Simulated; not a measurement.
The system is BRh.

```
Rh B
1.0
     3.37707    0.00000    0.00000
    -1.68854    2.92463    0.00000
     0.00000    0.00000    4.09568
Rh B
2 2
Direct
  0.33333 0.66667 0.25000
  0.66667 0.33333 0.75000
  0.00000 0.00000 0.50000
  0.00000 0.00000 0.00000
```

The cell comes from a database or a generator and needn't be the stable form of this composition.

| Property | Result |
| --- | --- |
| Program | unnamed code |
| Task | single point |
| Functional | PBE |
| Potentials or basis | built-in PAW |
| Cutoff | 420 eV (not typed: the program's choice for these potentials) |
| k mesh | 9 × 9 × 7 |
| Occupations | fermi-dirac, width 0.05 eV |
| Spin | no spin polarisation |

On this cell: pressure 3.3 GPa; largest force under 0.003 eV/Å; band gap on the k mesh none (metal or under the smearing width).

The same run follows on a disturbed copy (atoms moved at random, drawn with an rms of 0.05 Å):

```
Rh B
1.0
     3.37707    0.00000    0.00000
    -1.68854    2.92463    0.00000
     0.00000    0.00000    4.09568
Rh B
2 2
Direct
  0.33780 0.68583 0.26108
  0.66790 0.33289 0.75171
  0.99769 0.00607 0.49181
  0.99967 0.00782 0.99817
```

Q: What changes?

A: The energy (extrapolated to zero smearing) moves by +9.4 meV/atom; pressure 3.8 GPa; largest force 0.933 eV/Å; band gap on the k mesh none (metal or under the smearing width).

Forces on the atoms (eV/Å):
```
Rh   0.083 -0.573 -0.731
Rh  -0.262  0.430  0.457
B    0.098  0.122  0.319
B    0.081  0.021 -0.045
```

Stress tensor (GPa, compression positive):
```
 3.12  0.21 -0.04
 0.21  4.03  0.38
-0.04  0.38  4.34
```

Run times: of two timed runs behind this (PBE single point; inputs of 4 atoms), the shorter took 1.7 s of wall time and the longer 11 s, on 2 threads of Arm Neoverse V1. Launch command: `dft run input.yaml --threads 2 --pin off --max-ram 5120MiB --backend cpu --events-out ev --progress --plain --runs-dir out`. The hosts were shared with other jobs. The program was a development build.
